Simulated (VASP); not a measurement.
Write the native input for VASP 6.6.1 that does the following.

```
Task                   : band structure
Functional             : PBE
Dispersion             : D3(BJ)
Potentials or basis    : VASP PAW PBE potentials, release 64 (Cu, Pd)
Cutoff                 : 520 eV
k mesh                 : 12 × 12 × 12
Occupations            : methfessel-paxton, width 0.1 eV
Spin                   : no spin polarisation
Further INCAR settings : ALGO = Normal; EDIFF = 1e-06; NBANDS = 18
```

The structure of CuPd lies in POSCAR:

```
CuPd                                    
1.0
    2.9681036319      0.0000000000      0.0000000000
   -0.0000000000      2.9681036319      0.0000000000
    0.0000000000      0.0000000000      2.9681036319
  Cu              Pd            
     1     1
Direct
     0.0000000000000000    0.0000000000000000    0.0000000000000000
     0.5000000000000000    0.5000000000000000    0.5000000000000000
```

The input as run:

INCAR

```
PREC = Accurate
ENCUT = 520
EDIFF = 1E-6
ISMEAR = 1
SIGMA = 0.1
LREAL = F
LASPH = T
NELM = 80
ALGO = Normal
ISIF = 2
LWAVE = F
LCHARG = F
LMAXMIX = 4
GGA = PE
IVDW = 12
NBANDS = 18
ICORELEVEL = 1
```

KPOINTS

```
regular mesh
0
Gamma
  12 12 12
```

KPOINTS_OPT

```
explicit points
94
Reciprocal
 0.0000000000  0.0000000000  0.0000000000 1
 0.0000000000  0.0357142857  0.0000000000 1
 0.0000000000  0.0714285714  0.0000000000 1
 0.0000000000  0.1071428571  0.0000000000 1
 0.0000000000  0.1428571429  0.0000000000 1
 0.0000000000  0.1785714286  0.0000000000 1
 0.0000000000  0.2142857143  0.0000000000 1
 0.0000000000  0.2500000000  0.0000000000 1
 0.0000000000  0.2857142857  0.0000000000 1
 0.0000000000  0.3214285714  0.0000000000 1
 0.0000000000  0.3571428571  0.0000000000 1
 0.0000000000  0.3928571429  0.0000000000 1
 0.0000000000  0.4285714286  0.0000000000 1
 0.0000000000  0.4642857143  0.0000000000 1
 0.0000000000  0.5000000000  0.0000000000 1
 0.0000000000  0.5000000000  0.0000000000 1
 0.0357142857  0.5000000000  0.0000000000 1
 0.0714285714  0.5000000000  0.0000000000 1
 0.1071428571  0.5000000000  0.0000000000 1
 0.1428571429  0.5000000000  0.0000000000 1
 0.1785714286  0.5000000000  0.0000000000 1
 0.2142857143  0.5000000000  0.0000000000 1
 0.2500000000  0.5000000000  0.0000000000 1
 0.2857142857  0.5000000000  0.0000000000 1
 0.3214285714  0.5000000000  0.0000000000 1
 0.3571428571  0.5000000000  0.0000000000 1
 0.3928571429  0.5000000000  0.0000000000 1
 0.4285714286  0.5000000000  0.0000000000 1
 0.4642857143  0.5000000000  0.0000000000 1
 0.5000000000  0.5000000000  0.0000000000 1
 0.5000000000  0.5000000000  0.0000000000 1
 0.4642857143  0.4642857143  0.0000000000 1
 0.4285714286  0.4285714286  0.0000000000 1
 0.3928571429  0.3928571429  0.0000000000 1
 0.3571428571  0.3571428571  0.0000000000 1
 0.3214285714  0.3214285714  0.0000000000 1
 0.2857142857  0.2857142857  0.0000000000 1
 0.2500000000  0.2500000000  0.0000000000 1
 0.2142857143  0.2142857143  0.0000000000 1
 0.1785714286  0.1785714286  0.0000000000 1
 0.1428571429  0.1428571429  0.0000000000 1
 0.1071428571  0.1071428571  0.0000000000 1
 0.0714285714  0.0714285714  0.0000000000 1
 0.0357142857  0.0357142857  0.0000000000 1
 0.0000000000  0.0000000000  0.0000000000 1
 0.0000000000  0.0000000000  0.0000000000 1
 0.0357142857  0.0357142857  0.0357142857 1
 0.0714285714  0.0714285714  0.0714285714 1
 0.1071428571  0.1071428571  0.1071428571 1
 0.1428571429  0.1428571429  0.1428571429 1
 0.1785714286  0.1785714286  0.1785714286 1
 0.2142857143  0.2142857143  0.2142857143 1
 0.2500000000  0.2500000000  0.2500000000 1
 0.2857142857  0.2857142857  0.2857142857 1
 0.3214285714  0.3214285714  0.3214285714 1
 0.3571428571  0.3571428571  0.3571428571 1
 0.3928571429  0.3928571429  0.3928571429 1
 0.4285714286  0.4285714286  0.4285714286 1
 0.4642857143  0.4642857143  0.4642857143 1
 0.5000000000  0.5000000000  0.5000000000 1
 0.5000000000  0.5000000000  0.5000000000 1
 0.4642857143  0.5000000000  0.4642857143 1
 0.4285714286  0.5000000000  0.4285714286 1
 0.3928571429  0.5000000000  0.3928571429 1
 0.3571428571  0.5000000000  0.3571428571 1
 0.3214285714  0.5000000000  0.3214285714 1
 0.2857142857  0.5000000000  0.2857142857 1
 0.2500000000  0.5000000000  0.2500000000 1
 0.2142857143  0.5000000000  0.2142857143 1
 0.1785714286  0.5000000000  0.1785714286 1
 0.1428571429  0.5000000000  0.1428571429 1
 0.1071428571  0.5000000000  0.1071428571 1
 0.0714285714  0.5000000000  0.0714285714 1
 0.0357142857  0.5000000000  0.0357142857 1
 0.0000000000  0.5000000000  0.0000000000 1
 0.5000000000  0.5000000000  0.0000000000 1
 0.5000000000  0.5000000000  0.0357142857 1
 0.5000000000  0.5000000000  0.0714285714 1
 0.5000000000  0.5000000000  0.1071428571 1
 0.5000000000  0.5000000000  0.1428571429 1
 0.5000000000  0.5000000000  0.1785714286 1
 0.5000000000  0.5000000000  0.2142857143 1
 0.5000000000  0.5000000000  0.2500000000 1
 0.5000000000  0.5000000000  0.2857142857 1
 0.5000000000  0.5000000000  0.3214285714 1
 0.5000000000  0.5000000000  0.3571428571 1
 0.5000000000  0.5000000000  0.3928571429 1
 0.5000000000  0.5000000000  0.4285714286 1
 0.5000000000  0.5000000000  0.4642857143 1
 0.5000000000  0.5000000000  0.5000000000 1
 0.0000000000  0.0000000000  0.0000000000 1
 0.5000000000  0.5000000000  0.0000000000 1
 0.5000000000  0.5000000000  0.5000000000 1
 0.0000000000  0.5000000000  0.0000000000 1
```

Potentials or basis: VASP PAW PBE potentials, release 64 (Cu, Pd).

Launch:

```sh
$ cat potpaw_PBE.64/Cu/POTCAR potpaw_PBE.64/Pd/POTCAR > POTCAR
$ mpirun -np 1 vasp_std > vasp.out
```

Results of the run:

| Quantity | Value |
| --- | --- |
| Pressure | 0.0 GPa |
| Band gap along the path | none (metal or under the smearing width) |
| Dispersion energy per atom | -0.632 eV |

Caveat: pairwise dispersion overbinds metals, which lowers pressure and volume.

Wall time 24 s on 1 thread of Intel(R) Xeon(R) Platinum 8488C (Sapphire Rapids) (shared host), peak memory 0.19 GiB.
